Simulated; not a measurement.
Crystal: TaS2.

```xyz
3
Lattice="3.3500 0.0000 0.0000 -1.6750 2.9012 0.0000 0.0000 0.0000 5.8600" Properties=species:S:1:pos:R:3 pbc="T T T"
Ta   -0.0095    0.0282    5.8476
S     1.6490    0.9609    4.3847
S    -0.0427    1.9430    1.4509
```

The cell isn't the ideal one: atoms moved at random, drawn with an rms of 0.05 Å.

- Program: an electronic-structure code
- Task: relaxation of the atoms
- Functional: LDA
- Potentials or basis: built-in PAW accurate
- Cutoff: 640 eV
- Density cutoff: 2560 eV
- k mesh: 8 × 8 × 4
- Occupations: methfessel-paxton, width 0.05 eV
- Spin: no spin polarisation

At the start: pressure 1.6 GPa; volume 18.98 Å³/atom.

Where does the relaxation end?

Over 6 steps the energy falls by 16.3 meV/atom; space group P-3m1 (No. 164, to 0.05 Å).

Step by step:
| step | energy change (eV) | largest force (eV/Å) | pressure (GPa) |
| --- | --- | --- | --- |
| 1 | 0.0000 | 0.8344 | 1.61 |
| 2 | -0.0193 | 0.6421 | 0.50 |
| 3 | -0.0485 | 0.0574 | -2.96 |
| 4 | -0.0487 | 0.0379 | -3.20 |
| 5 | -0.0488 | 0.0341 | -3.23 |
| 6 | -0.0489 | 0.0202 | -3.27 |

Final structure:
```
CELL_PARAMETERS angstrom
3.35000 0.00000 0.00000
-1.67500 2.90119 0.00000
0.00000 0.00000 5.86000
ATOMIC_POSITIONS crystal
Ta 0.99382 0.00341 0.99790
S 0.66094 0.33659 0.73911
S 0.32722 0.67064 0.25671
```

Caveat: the thresholds are loose for stress.

The LDA relaxation behind this (3 atoms in its input) took 3.5 min on 2 threads of Arm Neoverse N1. The host was shared, and the program was a development build.
